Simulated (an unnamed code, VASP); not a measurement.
One calculation of AlP, two programs

The input INCAR:

```
SYSTEM = AlP
PREC = Accurate
ENCUT = 520
EDIFF = 1E-7
ISMEAR = -1
SIGMA = 0.05
LREAL = .FALSE.
LASPH = .TRUE.
NELM = 60
ALGO = Normal
ISIF = 2
LWAVE = .FALSE.
LCHARG = .FALSE.
GGA = PS
NBANDS = 11
```

KPOINTS

```
Automatic mesh
0
G
  8 8 8
  0 0 0
```

The input POSCAR:

```
AlP
1.0
    0.0000000000      2.7789547475      2.7789547475
    2.7789547475      0.0000000000      2.7789547475
    2.7789547475      2.7789547475      0.0000000000
P Al
1 1
Direct
    0.7500000000      0.7500000000      0.7500000000
    0.0000000000      0.0000000000      0.0000000000
```

Contents of input.yaml:

```yaml
crystal:
  lattice:
    - [0.0, 2.7789547475, 2.7789547475]
    - [2.7789547475, 0.0, 2.7789547475]
    - [2.7789547475, 2.7789547475, 0.0]
  atoms:
    - { symbol: P, position: [0.75, 0.75, 0.75] }
    - { symbol: Al, position: [0.0, 0.0, 0.0] }
hamiltonian:
  xc: pbesol
  pseudopotentials: { kind: paw }
kpoints:
  mp_grid: { grid: [8, 8, 8] }
scf:
  occupations: { method: fermi_dirac, width: 0.05 }
output:
  forces: true
  stress: true
  eigenvalues: true
  write_density: true
  write_potential: true
  elf: true
  volumetric_format: npy
```

Change from the starting cell: volume scaled by 1.06.

Alike in both runs: task single point; functional PBEsol; k mesh 8 × 8 × 8; occupations fermi-dirac, width 0.05 eV; no spin polarisation.

```csv
,VASP,unnamed code
version,VASP 6.6.1,unnamed code
potentials or method,"VASP PAW PBE potentials, release 64 (P, Al)",unnamed-code PAW
plane-wave cutoff (eV),520,420
valence electrons in the cell,8,8
```

VASP gave:

| Property | Result |
| --- | --- |
| gap on the k mesh at the Fermi level (eV) | 1.54 |
| least direct gap on the mesh (eV) | 2.76 |
| pressure (GPa) | -3.7 |

Question: Which values does the unnamed code return?

Answer: gap on the k mesh at the Fermi level (eV): 1.54; least direct gap on the mesh (eV): 2.75; pressure (GPa): -3.7.

Caveats: the PAW data sets were made with another functional, which shifts forces and pressure a little (VASP); the PAW data sets come from PBE, with cores solved anew for the run's functional, which leaves a small shift of forces and pressure (unnamed code). A k mesh can miss the band edges.

Time and hardware:

- unnamed code: 1.5 s of wall time on 2 threads of an AMD EPYC 7R43 (Zen 3), started by `dft run input.yaml --threads 2 --pin off --max-ram 5632MiB --backend cpu --events-out ev --progress --plain --runs-dir out`.

Each time is that of a single run on a host shared with other jobs, which can slow it. A run may also have computed things that aren't shown. The unnamed code was a development build. These times show the scale of the cost.
